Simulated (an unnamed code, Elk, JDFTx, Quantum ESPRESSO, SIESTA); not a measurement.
One calculation of InAs, 5 ways

```
CELL_PARAMETERS angstrom
0.00000 3.01800 3.01800
3.01800 0.00000 3.01800
3.01800 3.01800 0.00000
ATOMIC_POSITIONS crystal
In 0.00000 0.00000 0.00000
As 0.75000 0.75000 0.75000
```

Alike in all runs: task equation of state; functional LDA; k mesh 8 × 8 × 8; occupations fermi-dirac, width 0.05 eV; no spin polarisation; no spin-orbit coupling. LDA stands for any of its common fits.

| program and potentials | plane-wave cutoff (eV) | notes | equilibrium volume (Å³/atom) | bulk modulus (GPa) |
| --- | --- | --- | --- | --- |
| Elk, all-electron APW+lo, large basis | - | - | 27.37 | 60.1 |
| unnamed code, all-electron LAPW, scalar-relativistic | - | - | ? | ? |
| SIESTA, files PseudoDojo sr-lda-0.4.1-standard, DZP (energy shift 0.003 Ry; two zetas on semicore shells) | - | atomic basis | 27.37 | 61.1 |
| Quantum ESPRESSO, PseudoDojo 0.4.1 SR LDA standard | 1088 | - | 27.32 | 60.3 |
| JDFTx, PseudoDojo-SR-LDA-0.4.1-standard | 1088 | - | 27.32 | 60.3 |

Task: Estimate from the other rows what the run with the unnamed code, all-electron LAPW, scalar-relativistic gave.

Result: Equilibrium volume 27.36 Å³/atom; bulk modulus 60.1 GPa. The other rows, which needn't bracket it: equilibrium volume 27.32 to 27.37; bulk modulus 60.1 to 61.1.

Time and hardware: 4 of the runs behind this (inputs of 2 atoms), on various Arm Neoverse and Intel Xeon processors. Among them: LDA equation of state in the unnamed code, 3.8 min on one thread. Time covers all that its run computed. The hosts were shared, and the unnamed code was a development build. Quantum ESPRESSO was version 7.5.
